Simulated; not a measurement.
Run on MnPt (P4/mmm) — spin–orbit coupling in one pass over the collinear state, moments along [001]

Level of theory: DFT, PBE, all-electron LAPW, Dirac equation with spin-orbit coupling.

Command: `dft run input.yaml --threads 4 --pin off --max-ram 8192MiB --backend cpu --events-out ev --progress --plain --runs-dir out`

The folder start holds the state saved by an earlier run of the same cell (collinear, scalar-relativistic); this run solves the spinor bands once in its potential and doesn't iterate.

```yaml
crystal:
  lattice:
    - [2.83, 0.0, 0.0]
    - [0.0, 2.83, 0.0]
    - [0.0, 0.0, 3.66]
  atoms:
    - { symbol: Mn, position: [0.0, 0.0, 0.0], spin: 3.7, spin_axis: [0.0, 0.0, 1.0] }
    - { symbol: Pt, position: [0.5, 0.5, 0.5], spin: 0.4, spin_axis: [0.0, 0.0, 1.0] }
magnetization:
  noncollinear: true
  spin_orbit: true
kpoints:
  mp_grid: { grid: [9, 9, 7] }
scf:
  occupations: { method: fermi_dirac, width: 0.1 }
  lower_state_search: "off"
hamiltonian:
  xc: pbe
  pseudopotentials: { kind: all_electron, lapw: { basis_error: 0.00025 } }
output:
  eigenvalues: false
  hubbard: { sites: [{ species: Mn, l: d }, { species: Pt, l: d }] }
checkpoint:
  read: start
  post_process_only: true
```

The program prints:

```
Warning: checkpoint.read: spin treatment differs: saved collinear, current noncollinear; the saved charge density seeds this run and the saved magnetisation is carried along the axis that this deck's starting moments share; the saved density holds an absolute magnetisation of 4.3e0 μB; saved orbitals and DFT+U occupations are not carried
Warning: checkpoint.read: magnetization.spin_orbit differs: this deck has the coupling, and the saved state was converged under scalar relativity for Mn, Pt (and on the j-weighted average for any other species). The pass solves this deck's Hamiltonian once at the saved density, which is not self-consistent under the coupling. Its levels lack that density's response to the spin–orbit term and to th …
settings of this run that can trade accuracy for cost: output.eigenvalues: false. Do not mix this run's numbers with those of runs without the same settings; the input reference describes each key
Mn: projections on atomic orbitals take those of the free atom 1s2 2s2 2p6 3s2 3p6 3d5 4s2, of charge +0.00 (hamiltonian.pseudopotentials.projection_atoms)
Pt: projections on atomic orbitals take those of the free atom 1s2 2s2 2p6 3s2 3p6 3d10 4s2 4p6 4d10 4f14 5s2 5p6 5d9 6s1, of charge +0.00 (hamiltonian.pseudopotentials.projection_atoms)
LAPW: plane waves up to 8.976 Å⁻¹, error target 2.5e-4 eV per atom; Dirac's equation on spinors; Mn in spheres of 1.317 Å, 15 of its electrons in bands; Pt in spheres of 1.395 Å, 42 of its electrons in bands (how accurate: hamiltonian.pseudopotentials.lapw.basis_error, Limitations)
Engine: dft
Pseudopotentials: kind: all_electron
Pseudopotential: Mn, LAPW, valence charge 15, lapw/all_electron/dirac/gaussian/Mn, Dirac's equation, gaussian nucleus
Pseudopotential: Pt, LAPW, valence charge 42, lapw/all_electron/dirac/gaussian/Pt, Dirac's equation, gaussian nucleus
Functional definition: PBE
  parameter kappa = 0.804
  parameter beta = 0.06672455060314922
  exchange = pbe_x(kappa = kappa, mu = beta*pi^2/3)
  correlation = pbe_c(beta = beta)
Crystal: 2 atoms, lattice volume = 29.313 Å³
Basis set: ecut = 306.96214429587167 eV, 355 PW (Γ), exchange–correlation at level 2
Bands: 70, of which v1, the nominal top of the filled ones, is band 57 counted from 1 (56 counted from 0)
Symmetry: 8 space group operations + 8 with time reversal
Magnetic group: BNS 123.345 (UNI 1005), of the structure as read, at distance tolerance 3.1e-5 Å
k-points: 60 of 567 (time reversal used)
Non-local potential: Mn, projectors of the file, none
Non-local potential: Pt, projectors of the file, none
Initial density: read from a saved state, or passed on in memory by an earlier SCF of this step, an earlier step, the calling program or the single point that the run made first
Starting moments: Σ|m| = 4.1 μB on 2 of 2 sites; this step starts from the density that it was given
Initial wavefunctions: plane waves of lowest kinetic energy (no species holds an atomic orbital)
Functional: x = pbe(κ = 0.804, μ = 0.2195149727645171), c = pbe(β = 0.06672455060314922)
NSCF: frozen V_eff on 60 k-points
the basis was enlarged: its passes take 21.5 MiB over the memory plan, 4 of 4 planned eigensolver slots
SCF 1: post-processed at a frozen density that is not taken as self-consistent under this run
post-processed at a frozen density that is not taken as self-consistent under this run (a non-self-consistent diagonalisation pass)
Frozen density: not held to its close: it was read across a difference from the run that saved it, as the warnings at the start of the run say
Magnetization: |M| = 4.0967 μB,  M = (+0.0000, +0.0000, +4.0967) μB
Absolute magnetization: 4.2018 μB (∫|m|)
  site 0: m = (+0.0000, +0.0000, +3.7416) μB, |m| = 3.7416 μB  (R = 1.32 Å)
  site 1: m = (+0.0000, +0.0000, +0.3308) μB, |m| = 0.3308 μB  (R = 1.39 Å)
Free energy (F): not given: this pass's two estimates of its total disagree by 9.266e-1 eV and its dr2_mag is 1.873e-4 eV, 9.268e-1 eV together, over the energy gate of 1.000e-4 eV (scf.convergence.dr2_threshold). Run an SCF of this deck for it, without checkpoint.post_process_only or, of a chain, under workflow.steps: [scf]
Harris-Foulkes:  -533393.946060 eV
Entropy (-TS):   -0.047220 eV (-23.610 meV/atom)
Fermi energy:    22.410039 eV
--- Occupation matrices: 2 shells (Löwdin-built; ε = 2.00e-2, provisional) ---
  Mn0 d_3D: site group D4h (4/mmm)
  Mn0 d_3D spinor Tr n = 5.6300  λ = 0.094 0.107 0.204 0.231 0.250 0.916 0.926 0.953 0.967 0.981  [2× z2 0.50 (Eg 0.50) E1/2g(0.50) | xy 0.99 (Eg 0.99) E3/2g(1.00) | 2× xz 0.50 (T2g 1.00) E1/2g(0.50) | 2× xz 0.50 (T2g 1.00) E1/2g(0.50) | 3× xy 0.33 (Eg 0.67) E3/2g(0.67)]
  Pt1 d_5D: site group D4h (4/mmm)
  Pt1 d_5D spinor Tr n = 8.9949  λ = 0.771 0.831 0.863 0.885 0.903 0.907 0.945 0.957 0.965 0.967  [x2-y2 0.92 (T2g 0.95) E3/2g(1.00) | z2 0.87 (Eg 0.87) E1/2g(1.00) | xz 0.45 (T2g 0.99) E3/2g(1.00) | 3× xz 0.25 (T2g 0.73) E3/2g(0.67) | 4× xy 0.32 (Eg 0.57) E1/2g(0.50)]
  Tr n, λ and their labels are of the run-group-symmetrised matrices; stabiliser: 16 of 32 elements of G0×{1,Θ} (closed), max defect 3.6e-15 at τ = 4.2e-3
settings of this run that can trade accuracy for cost: output.eigenvalues: false. Do not mix this run's numbers with those of runs without the same settings; the input reference describes each key
```

occupations.tsv:

```
# site	symbol	l	channel	k	occupation	cluster	real_ylm_label	real_ylm_weight	cubic_label	cubic_weight	pseudocubic_irrep	site_irrep	w_site_irrep	cell_site_irrep	w_cell_site_irrep
# projection_atom_Mn: 1s2 2s2 2p6 3s2 3p6 3d5 4s2
# projection_atom_Pt: 1s2 2s2 2p6 3s2 3p6 3d10 4s2 4p6 4d10 4f14 5s2 5p6 5d9 6s1
# site_irrep/w_site_irrep = the cluster's dominant irrep under the shell's site group (Mulliken, in the setting of the per-shell frame z, x; double-valued rows on a spinor block under rep=spin_orbital) and its weight, the cluster's purity; - without a site group
# cell_site_irrep/w_cell_site_irrep = the same under the site's group on the run's cell, the crystal's operations that keep its lattice, with its own per-shell comment where it differs; - as there, and where that group is no smaller or either group is refused
# basis = Löwdin-built
# labels = run-group-symmetrised matrices
# epsilon = 0.02 provisional = true under_converged = false
# stabiliser = 16/32 closed max_defect = 3.5878e-15 tolerance = 0.0042426
# site 0 Mn l=2_3D: orbit=0, site group D4h (4/mmm), |G|=16, z=[0.000000, 0.000000, 1.000000], x=[1.000000, 0.000000, 0.000000], rep=spin_orbital
0	Mn	2_3D	spinor	0	0.094180	0	z2	0.5000	z2	0.5000	Eg	E1/2g	0.5000	-	-
0	Mn	2_3D	spinor	1	0.107234	0	z2	0.5000	z2	0.5000	Eg	E1/2g	0.5000	-	-
0	Mn	2_3D	spinor	2	0.203855	1	xy	0.9944	xy	0.9944	Eg	E3/2g	1.0000	-	-
0	Mn	2_3D	spinor	3	0.231245	2	xz	0.4999	xz	0.4999	T2g	E1/2g	0.5000	-	-
0	Mn	2_3D	spinor	4	0.249767	2	xz	0.4999	xz	0.4999	T2g	E1/2g	0.5000	-	-
0	Mn	2_3D	spinor	5	0.916378	3	xz	0.5000	xz	0.5000	T2g	E1/2g	0.5000	-	-
0	Mn	2_3D	spinor	6	0.926370	3	xz	0.5000	xz	0.5000	T2g	E1/2g	0.5000	-	-
0	Mn	2_3D	spinor	7	0.953419	4	xy	0.3333	xy	0.3333	Eg	E3/2g	0.6667	-	-
0	Mn	2_3D	spinor	8	0.966983	4	xy	0.3333	xy	0.3333	Eg	E3/2g	0.6667	-	-
0	Mn	2_3D	spinor	9	0.980581	4	xy	0.3333	xy	0.3333	Eg	E3/2g	0.6667	-	-
# Tr n = 5.630012
# site 1 Pt l=2_5D: orbit=1, site group D4h (4/mmm), |G|=16, z=[0.000000, 0.000000, 1.000000], x=[1.000000, 0.000000, 0.000000], rep=spin_orbital
1	Pt	2_5D	spinor	0	0.770935	0	x2-y2	0.9243	x2-y2	0.9243	T2g	E3/2g	1.0000	-	-
1	Pt	2_5D	spinor	1	0.831199	1	z2	0.8710	z2	0.8710	Eg	E1/2g	1.0000	-	-
1	Pt	2_5D	spinor	2	0.863382	2	xz	0.4544	xz	0.4544	T2g	E3/2g	1.0000	-	-
1	Pt	2_5D	spinor	3	0.884913	3	xz	0.2474	xz	0.2474	T2g	E3/2g	0.6667	-	-
1	Pt	2_5D	spinor	4	0.902896	3	xz	0.2474	xz	0.2474	T2g	E3/2g	0.6667	-	-
1	Pt	2_5D	spinor	5	0.907175	3	xz	0.2474	xz	0.2474	T2g	E3/2g	0.6667	-	-
1	Pt	2_5D	spinor	6	0.944652	4	xy	0.3187	xy	0.3187	Eg	E1/2g	0.5000	-	-
1	Pt	2_5D	spinor	7	0.957468	4	xy	0.3187	xy	0.3187	Eg	E1/2g	0.5000	-	-
1	Pt	2_5D	spinor	8	0.965102	4	xy	0.3187	xy	0.3187	Eg	E1/2g	0.5000	-	-
1	Pt	2_5D	spinor	9	0.967225	4	xy	0.3187	xy	0.3187	Eg	E1/2g	0.5000	-	-
# Tr n = 8.994948
```

Site moments (μB): Mn1 (0.00, 0.00, 3.74); Pt2 (0.00, 0.00, 0.33). Cell moment 4.10 μB.

The runs typed with the search for lower states off end where their start leads. These are results for the start and cell typed. The real compound can order otherwise, in a larger cell, or not at all, since semilocal functionals at zero temperature often overstate magnetism.

It took 17 s on 4 threads of Arm Neoverse V2 (shared host), peak memory 1.1 GiB.
